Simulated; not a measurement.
CrB2, 3 atoms in the cell. Symmetry: P6/mmm, No. 191, hexagonal system. Conventional cell: a = 2.970 Å, b = 2.970 Å, c = 3.070 Å, α = 90.00°, β = 90.00°, γ = 120.00°. Cr (site symmetry 6/mmm) is surrounded by 12 B at 2.30 Å. B (site symmetry -6m2) has 3 B at 1.71 Å as nearest neighbours. 

```yaml
Program: an electronic-structure code
Task: single point
Functional: PBEsol
Potentials_or_basis: built-in PAW
Cutoff: "420 eV (not typed: the program's choice for these potentials)"
k_mesh: 10 × 10 × 9
Occupations: fermi-dirac, width 0.05 eV
Spin: collinear spin, random start
Starting_moments: "[2.77, 0.0, 0.0] μB"
```

Potentials or basis: built-in PAW.

Command:

```sh
$ dft run input.yaml --threads 2 --pin off --max-ram 5632MiB --backend cpu --events-out ev --progress --plain --runs-dir out
```

Hardware: 2 threads of Arm Neoverse V2 (shared host).

**Question.** Estimate the wall time of this run.

**Answer.** Wall time 3.2 s on 2 threads of Arm Neoverse V2, on a shared host, peak memory 0.32 GiB. Counts: scf iterations 12, plane waves 443, k points 70, bands 16.
